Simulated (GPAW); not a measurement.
SnS2 (Berndtite-2T):

```
CELL_PARAMETERS angstrom
3.63900 0.00000 0.00000
-1.81950 3.15147 0.00000
0.00000 0.00000 5.86800
ATOMIC_POSITIONS crystal
Sn 0.00000 0.00000 0.00000
S 0.66667 0.33333 0.75000
S 0.33333 0.66667 0.25000
```

```yaml
Program: GPAW 26.7.0
Task: relaxation of cell and atoms
Functional: OLYP
Dispersion: D3(BJ)
Potentials_or_basis: PAW data sets generated in the run's folder for this functional
Cutoff: 600 eV
Basis: pw
k_mesh: 6 × 6 × 3
Occupations: fermi-dirac, width 0.05 eV
Spin: no spin polarisation
```

At the start: pressure -3.2 GPa; volume 22.43 Å³/atom.

Question: Where does the relaxation end?

Answer: Over 9 steps the energy falls by 18.8 meV/atom and the volume is 20.36 Å³/atom (-9.3 %); space group P-3m1 (No. 164, to 0.05 Å).

The path:
```
step  energy change (eV)  largest force (eV/Å)  pressure (GPa)  volume (Å³)
   1              0.0000                0.1318           -3.24        67.30
   2             -0.0082                0.0461           -2.67        66.86
   3             -0.0236                0.2855           -0.25        65.04
   4             -0.0257                0.2723           -0.18        64.85
   5             -0.0386                0.0103            0.05        62.91
   6             -0.0395                0.0009           -0.02        62.89
   7             -0.0546                0.1152           -0.62        61.54
   8             -0.0560                0.0604           -0.31        61.15
   9             -0.0563                0.0035           -0.05        61.07
```

Final structure:
```xyz
3
Lattice="3.5879 0.0000 0.0000 -1.7939 3.1072 0.0000 0.0000 0.0000 5.4777" Properties=species:S:1:pos:R:3 pbc="T T T"
Sn    0.0000    0.0000    0.0000
S     1.7939    1.0357    4.0193
S     0.0000    2.0714    1.4584
```

Caveat: the real-space grid changes only in steps as the cell moves.

The OLYP+D3(BJ) cell relaxation behind this (3 atoms in its input) took 64 s (wall time) on one thread of AMD EPYC 9R14 (Zen 4). The host was shared, so the time is rough.
